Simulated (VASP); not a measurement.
LiO: single point with r2SCAN

LiO:

```
CELL_PARAMETERS angstrom
3.12264 0.00000 0.00000
-1.56132 2.70429 0.00000
0.00000 0.00000 7.55178
ATOMIC_POSITIONS crystal
Li 0.00000 0.00000 0.00000
Li 0.00000 0.00000 0.50000
Li 0.33333 0.66667 0.25000
Li 0.66667 0.33333 0.75000
O 0.33333 0.66667 0.64867
O 0.66667 0.33333 0.14867
O 0.66667 0.33333 0.35133
O 0.33333 0.66667 0.85133
```

The cell comes from a database or a generator and needn't be the stable form of this composition.

```
Program             : VASP 6.6.1
Task                : single point
Functional          : r2SCAN
Potentials or basis : VASP PAW PBE potentials, release 64 (Li_sv, O)
Cutoff              : 520 eV
k mesh              : 12 × 12 × 4
Occupations         : gaussian, width 0.02 eV
Spin                : no spin polarisation
```

```
Largest force          : 0.138 eV/Å
Band gap on the k mesh : 2.86 eV, indirect (least direct gap 2.87 eV)
```

Forces on the atoms (eV/Å):
```
Li   0.000  0.000  0.000
Li   0.000  0.000  0.000
Li   0.001  0.000  0.000
Li  -0.001  0.000  0.000
O    0.000  0.000 -0.138
O    0.000  0.000 -0.138
O    0.000  0.000  0.138
O    0.000  0.000  0.138
```

Levels at points of the mesh, in eV from the valence-band top:
| k point | band 16 | band 17 | band 18 | band 19 | band 20 | band 21 |
| --- | --- | --- | --- | --- | --- | --- |
| (0.00, 0.00, 0.00) | -0.30 | -0.01 | -0.01 | 2.86 | 5.21 | 7.05 |
| (0.50, 0.00, 0.00) | -2.15 | -1.02 | -0.15 | 3.71 | 4.75 | 8.75 |
| (0.50, 0.50, 0.00) | -2.15 | -1.02 | -0.15 | 3.71 | 4.75 | 8.75 |
| (0.00, 0.00, 0.50) | -0.15 | -0.15 | -0.15 | 4.07 | 4.07 | 7.58 |
| (0.50, 0.00, 0.50) | -1.94 | -0.57 | -0.57 | 4.03 | 4.03 | 9.36 |
| (0.50, 0.50, 0.50) | -1.94 | -0.57 | -0.57 | 4.03 | 4.03 | 9.36 |

Wall time 20 min on 1 thread of Intel(R) Xeon(R) Platinum 8488C (Sapphire Rapids) (shared host), peak memory 0.27 GiB.

Caveat: the PAW data sets were made with another functional, which shifts forces and pressure a little. r2SCAN opens gaps a little over a GGA but as a rule still falls short of measured ones.
